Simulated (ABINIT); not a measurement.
Runs of ABINIT 10.8.3 (patched build) on Li2O. The structure is cubic, space group Fm-3m (No. 225). Conventional cell: a = 4.654 Å, b = 4.654 Å, c = 4.654 Å, α = 90.00°, β = 90.00°, γ = 90.00°. O (site symmetry m-3m) is surrounded by 8 Li at 2.02 Å. Around Li (site symmetry -43m) lie 4 O at 2.02 Å. The cell comes from a database or a generator and needn't be the stable form of this composition.

```csv
task,level,potentials or basis,k mesh,cutoff (eV),fine-grid cutoff,gap on the mesh (eV),pressure (GPa)
single point,PBE,JTH PAW PBE v2.0,8 × 8 × 8,626,1224.51 eV,(a),(b)
single point,r2SCAN,JTH PAW PBE v2.0,13 × 13 × 13,762,1360.57 eV,5.70,-4.1
single point,PBEsol,JTH PAW PBE v2.0,6 × 6 × 6,626,1224.51 eV,4.78,-4.0
single point,LDA,JTH PAW LDA v2.0,13 × 13 × 13,626,1224.51 eV,4.80,-8.0
```

Alike in all rows: no spin polarisation; cell as given; smearing fermi-dirac 0.05 eV.

Estimate the missing entries.

(a) 4.93; (b) -1.7.

Caveats: the PAW data sets were made with another functional, which shifts forces and pressure a little (some runs); an odd mesh through Γ misses points on the zone boundary, where band edges often lie (some runs).

Wall-clock times with 3 atoms in the input: PBE single point, 12 s; PBEsol single point, 15 s; LDA single point, 25 s; r2SCAN single point, 94 s. They ran on one thread of Arm Neoverse V1. Launch command: `abinit run.abi > log 2>&1`. Each time covers all that its run computed. The hosts were shared with other jobs, which can slow a run.
